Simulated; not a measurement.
# A run on Al$_{2}$O$_{3}$ that went wrong

The input below was meant for crystalline Al$_{2}$O$_{3}$, with PBE, plane waves and PAW.

```yaml
crystal:
  lattice:
    - [4.83555843, -2.75216853, 0.0]
    - [4.83555843, 2.75216853, 0.0]
    - [0.0, 0.0, 4.92453293]
  atoms:
    - { symbol: Al, position: [0.99232898, 0.67136322, 0.93177223] }
    - { symbol: Al, position: [0.32863678, 0.00767102, 0.93177223] }
    - { symbol: Al, position: [0.67136322, 0.99232898, 0.43177223] }
    - { symbol: Al, position: [0.00767102, 0.32863678, 0.43177223] }
    - { symbol: O, position: [0.78089821, 0.21910179, 0.4891512] }
    - { symbol: O, position: [0.89893713, 0.65883601, 0.58752217] }
    - { symbol: O, position: [0.34116399, 0.10106287, 0.58752217] }
    - { symbol: O, position: [0.65883601, 0.89893713, 0.08752217] }
    - { symbol: O, position: [0.10106287, 0.34116399, 0.08752217] }
    - { symbol: O, position: [0.21910179, 0.78089821, 0.9891512] }
basis:
  ecutwfc: 420
kpoints:
  mp_grid: { grid: [6, 6, 6] }
hamiltonian:
  xc: pbe
  hubbard: { sites: [{ species: O, l: f, u_eff: 4.0 }] }
scf:
  occupations: { method: gaussian, width: 0.02 }
output:
  forces: true
  stress: true
  eigenvalues: true
```

Command:

```bash
dft run input.yaml --threads 2 --pin off --max-ram 5120MiB --backend cpu --events-out ev --progress --plain --runs-dir out
```

The program printed:

```text
Error: inconsistent input (hamiltonian.hubbard.sites[].l, hamiltonian.hubbard.sites[].shell): the file of O doesn't list 4f, and it can't be added: PBE doesn't bind the shell 4f of the free atom, whose level lies at +1.15 eV. Type an atom or ion with it (hamiltonian.pseudopotentials.projection_atoms), take another file or name another shell
```

Question: Name the fault and the cure.

Answer: The fault is a Hubbard U on a shell that the atom lacks. The term needs an orbital to project on. The cure is the entry removed.

Mended input, as a difference:

```diff
 hamiltonian:
-  hubbard: { sites: [{ species: O, l: f, u_eff: 4.0 }] }
```

Result of the mended run: a gap on the mesh of 4.35 eV, a pressure of 4.62 GPa.

Time of the mended run: 26 s on 2 threads of Intel(R) Xeon(R) Processor @ 2.50GHz (Skylake/Cascade Lake) (shared host), peak memory 0.49 GiB.

This form isn't the usual stable structure of the compound.